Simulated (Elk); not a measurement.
## TiO: near-edge spectrum at the Ti L2,3 edge

```yaml
crystal:
  lattice:
    - [0.00000, 2.14650, 2.14650]
    - [2.14650, 0.00000, 2.14650]
    - [2.14650, 2.14650, 0.00000]
  atoms:
    - { symbol: Ti, position: [0.00000, 0.00000, 0.00000] }
    - { symbol: O, position: [0.50000, 0.50000, 0.50000] }
```

Atoms are numbered in the order listed.

Conventional cell: a = 4.293 Å, b = 4.293 Å, c = 4.293 Å, α = 90.00°, β = 90.00°, γ = 90.00°. Around Ti (atom 1) lie 6 O at 2.15 Å. Around O (atom 2) lie 6 Ti at 2.15 Å.

The cell is COD entry 1536851, as deposited and not checked against the literature; nothing was relaxed.

All numbers below come from DFT, PBE, all-electron APW+lo, Dirac cores, scalar-relativistic bands with second-variational spin-orbit coupling (Elk 11.2.3 with local patches).

Sampling and basis: a Γ-centred 12×12×12 k mesh, Fermi–Dirac smearing of 0.272 eV, R·Kmax = 8 on the mean sphere radius, lmax = 10, no spin polarisation; no run of a second program bears this one out, and levels, gaps and moments can depend on Elk's basis and start; second-variational spin–orbit splittings of p shells run somewhat low.

The Ti 2p shell is put among the bands by a local orbital, and Im ε is summed over dipole transitions between independent particles: no core hole and no many-body shifts, Lorentzian width 0.27 eV, then smoothed by a Gaussian of σ = 0.45 eV. The mean is that of the xx, yy and zz components. Energies count from the threshold (the core level to the lowest empty state), 437 eV on the Kohn–Sham scale; measured edges lie higher. Transitions from the deeper spin–orbit partner start 5.7 eV higher, and overlap the range shown. Heights depend on the basis, and the smearing of the occupations adds weight just under the threshold. Peak positions grow less certain, by 1 to 2 eV, past some 12 eV over an onset, and fine ripples come from the finite k mesh.

**Question.** Where do the distinct peaks (prominence of 5 units or more within the range shown) of the orientation-averaged spectrum lie (height, with the largest as 100)?

**Answer.** 1.6 eV (100), 7.2 eV (54).

**Question.** Tabulate the spectrum, scaled to 100 at the maximum of the mean.

**Answer.** 
| E − threshold (eV) | mean |
| --- | --- |
| -1.4 | 5 |
| -0.6 | 14 |
| 0.2 | 43 |
| 1.1 | 88 |
| 1.9 | 95 |
| 2.7 | 63 |
| 3.5 | 38 |
| 4.4 | 16 |
| 5.2 | 14 |
| 6.0 | 28 |
| 6.8 | 50 |
| 7.7 | 49 |
| 8.5 | 33 |
| 9.3 | 23 |
| 10.1 | 17 |
| 11.0 | 16 |
| 11.8 | 14 |
| 12.6 | 12 |
| 13.4 | 8 |
| 14.3 | 5 |
| 15.1 | 6 |
| 15.9 | 10 |
| 16.7 | 11 |
| 17.6 | 12 |

The Elk run behind this (2 atoms in its input) took 8.3 min of wall time on one thread (processor not recorded).
